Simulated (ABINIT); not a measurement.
Runs of ABINIT 10.8.3 (patched build) on NbRu3. The structure is cubic, space group Pm-3m (No. 221). The conventional cell has a = 3.885 Å, b = 3.885 Å, c = 3.885 Å, α = 90.00°, β = 90.00°, γ = 90.00°. Ru (site symmetry 4/mmm) has 8 Ru at 2.75 Å and 4 Nb at 2.75 Å as nearest neighbours. Nb (site symmetry m-3m) has 12 Ru at 2.75 Å as nearest neighbours. The cell comes from a database or a generator and needn't be the stable form of this composition.

```tsv
task	level	potentials or basis	cell	cutoff (eV)	fine-grid cutoff	gap on the mesh (eV)	pressure (GPa)	V0 of scaled cells (Å³/atom)	B0 (GPa)
equation of state	LDA	JTH PAW LDA v2.0	as given	435	870.764 eV	-	-	14.00	305
band structure	PBEsol	PseudoDojo NC SR PBEsol v0.4.1 standard	as given	1143	-	none	-7.0	-	-
single point	PBEsol	PseudoDojo NC SR PBEsol v0.4.1 standard	as given	1143	-	none	-7.0	-	-
single point	PBEsol	PseudoDojo NC SR PBEsol v0.4.1 standard	atoms moved at random, drawn with an rms of 0.05 Å	1143	-	none	-6.3	-	-
equation of state	PBEsol	PseudoDojo NC SR PBEsol v0.4.1 standard	as given	1143	-	-	-	14.30	(a)
```

Alike in all rows: no spin polarisation; k mesh 7 × 7 × 7; smearing fermi-dirac 0.05 eV.

Estimate the missing entries.

(a) 295.

Caveats: pressures at fixed basis lie under the slope of the energies (some runs).

A k mesh can miss the band edges, and the runs leave out spin-orbit coupling on Nb, Ru.

A gap of «none» marks a metal or a gap under the smearing width.

Wall-clock times with 4 atoms in the input: LDA equation of state, 64 s; PBEsol band structure, 78 s; PBEsol single point (2 runs), 41 s to 6.4 min each; PBEsol equation of state, 4.8 min. They ran on 4 MPI ranks of Arm Neoverse V2. Launch command: `mpirun --bind-to none -np 4 abinit run.abi > log 2>&1`. Each time covers all that its run computed. The hosts were shared with other jobs.
